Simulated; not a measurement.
Crystal: SbPd.

```
Sb Pd
1.0
     4.07530    0.00000    0.00000
    -2.03765    3.52931    0.00000
     0.00000    0.00000    5.59100
Sb Pd
2 2
Direct
  0.66667 0.33333 0.75000
  0.33333 0.66667 0.25000
  0.00000 0.00000 0.50000
  0.00000 0.00000 0.00000
```

Base run:

| Property | Result |
| --- | --- |
| Program | unnamed code |
| Functional | LDA |
| Potentials or basis | all-electron LAPW, scalar-relativistic |
| Cutoff | 250 eV |
| Density cutoff | 999 eV |
| Basis error allowed | 0.002 eV/atom |
| k mesh | 8 × 8 × 5 |
| Occupations | fermi-dirac, width 0.05 eV |
| Spin | no spin polarisation |

Its results: pressure -2.4 GPa.

The run is repeated on the same cell with these changes: functional from LDA to PBEsol. What comes out?

Pressure 0.5 GPa.

PBEsol binds less tightly than LDA, so the same cell stands under more pressure.

Not every run made on this cell is shown here.

Wall time of the runs with 4 atoms in the input: LDA band structure, 21 s; PBEsol band structure, 22 s. They ran on 2 threads of AMD EPYC 7R13 (Zen 3). This isn't a like-for-like benchmark. The hosts were shared, and the program was a development build.
